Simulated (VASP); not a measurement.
Crystal: GeSe.

```
Ge Se
1.0
     0.00000    2.80845    2.80845
     2.80845    0.00000    2.80845
     2.80845    2.80845    0.00000
Ge Se
1 1
Direct
  0.00000 0.00000 0.00000
  0.50000 0.50000 0.50000
```

Measurements of this composition are mostly on another form, of space group No. 62.

- Program: VASP 6.6.1
- Task: relaxation of cell and atoms
- Functional: LDA
- Potentials or basis: VASP PAW LDA potentials, release 64 (Ge_d, Se)
- Cutoff: 600 eV
- k mesh: 12 × 12 × 12
- Occupations: gaussian, width 0.01 eV
- Spin: no spin polarisation

At the start: pressure -3.3 GPa; volume 22.15 Å³/atom.

Where does the relaxation end?

Over 6 steps the energy falls by 11.9 meV/atom and the volume is 21.03 Å³/atom (-5.0 %); space group Fm-3m (No. 225, to 0.05 Å).

The path:
```tsv
step	energy change (eV)	largest force (eV/Å)	pressure (GPa)	volume (Å³)
1	0.0000	0.0000	-3.31	44.30
2	-0.0217	0.0000	1.12	41.44
3	-0.0238	0.0000	-0.09	42.08
4	-0.0238	0.0000	0.10	42.03
5	-0.0238	0.0000	-0.12	42.10
6	-0.0238	0.0000	0.02	42.07
```

Final structure:
```
CELL_PARAMETERS angstrom
0.00000 2.76043 2.76043
2.76043 0.00000 2.76043
2.76043 2.76043 0.00000
ATOMIC_POSITIONS crystal
Ge 0.00000 0.00000 0.00000
Se 0.50000 0.50000 0.50000
```

Timing: the LDA cell relaxation behind this (2 atoms in its input) needed 74 s on one MPI rank of AMD EPYC 9R45 (Zen 5). Launch command: `mpirun -np 1 vasp_std > vasp.out`. The host was shared with other jobs, which can slow a run.
